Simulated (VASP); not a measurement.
# RPA pressure from two volumes: response cutoff above the orbitals' cutoff

Each of these inputs has this fault, where another one for the same material works.

| Material | What happens |
|---|---|
| BeTe, F-43m (no. 216) | stops: internal error in GENERATE_KPOINTS_TRANS: number of G-vector changed in star 1339 1344 |
| BP, F-43m (no. 216) | stops: internal error in KPOINTS_TRANS_Q: G vector not found 4 -3 -3 -8 -5 |
| LiF, Fm-3m (no. 225) | stops: internal error in GENERATE_KPOINTS_TRANS: number of G-vector changed in star 1388 1390 |
| AlP, F-43m (no. 216) | stops: internal error in GENERATE_KPOINTS_TRANS: number of G-vector changed in star 1658 1668 |
| LiH, Fm-3m (no. 225) | stops: internal error in GENERATE_KPOINTS_TRANS: number of G-vector changed in star 1298 1302 |
| C, Fd-3m (no. 227) | stops: internal error in KPOINTS_TRANS_Q: G vector not found 4 -3 -3 -7 -4 |

The input for BeTe that works:

INCAR.step1:
```
ISMEAR = 0
SIGMA = 0.05
EDIFF = 1E-8
PREC = Accurate
LASPH = T
LREAL = F
LCHARG = F
ENCUT = 250
GGA = PE
LWAVE = T
ALGO = Normal
KPAR = 4
```

INCAR.step2:
```
ISMEAR = 0
SIGMA = 0.05
EDIFF = 1E-8
PREC = Accurate
LASPH = T
LREAL = F
LCHARG = F
ENCUT = 250
GGA = PE
ALGO = Eigenval
NELM = 1
LWAVE = F
PRECFOCK = Fast
LHFCALC = T
AEXX = 1.0
ALDAC = 0.0
AGGAC = 0.0
HFRCUT = -1
KPAR = 4
```

INCAR.step3:
```
ISMEAR = 0
SIGMA = 0.05
EDIFF = 1E-8
PREC = Accurate
LASPH = T
LREAL = F
LCHARG = F
ENCUT = 250
GGA = PE
ALGO = ACFDT
NOMEGA = 12
LWAVE = F
PRECFOCK = Fast
ESF_SPLINES = T
```

KPOINTS.step1:
```
Automatic mesh
0
Gamma
  6 6 6
  0 0 0
```

KPOINTS.step3:
```
Automatic mesh
0
Gamma
  3 3 3
  0 0 0
```

POSCAR.step1:
```
BeTe
1.0
    0.0000000000      2.7420182889      2.7420182889
    2.7420182889      0.0000000000      2.7420182889
    2.7420182889      2.7420182889      0.0000000000
Te Be
1 1
Direct
    0.7500000000      0.7500000000      0.7500000000
    0.0000000000      0.0000000000      0.0000000000
```

POSCAR.step4:
```
BeTe
1.0
    0.0000000000      2.7974275263      2.7974275263
    2.7974275263      0.0000000000      2.7974275263
    2.7974275263      2.7974275263      0.0000000000
Te Be
1 1
Direct
    0.7500000000      0.7500000000      0.7500000000
    0.0000000000      0.0000000000      0.0000000000
```

Commands (each step's output is kept before the next begins):
```
cat potpaw_PBE.64/Te_GW/POTCAR potpaw_PBE.64/Be_GW/POTCAR > POTCAR
cp INCAR.step1 INCAR
cp KPOINTS.step1 KPOINTS
cp POSCAR.step1 POSCAR
mpirun -np 4 vasp_std > vasp.out
cp INCAR.step2 INCAR
mpirun -np 4 vasp_std > vasp.out
rm WAVECAR CHG
cp INCAR.step3 INCAR
cp KPOINTS.step3 KPOINTS
mpirun -np 4 vasp_std > vasp.out
rm WAVECAR CHG
cp INCAR.step1 INCAR
cp KPOINTS.step1 KPOINTS
cp POSCAR.step4 POSCAR
mpirun -np 4 vasp_std > vasp.out
cp INCAR.step2 INCAR
mpirun -np 4 vasp_std > vasp.out
rm WAVECAR CHG
cp INCAR.step3 INCAR
cp KPOINTS.step3 KPOINTS
mpirun -np 4 vasp_std > vasp.out
```

Changes against the working input:
```
(step 3)
+ ENCUTGW = 800
```

Timing: 18 timed runs behind this (inputs of 2 atoms; 6 unconverged or failed) lasted 11 s to 65 min of wall time each (median 81 s), on 4 to 8 MPI ranks of various AMD EPYC and Intel Xeon processors. The hosts were shared, so the times are rough.
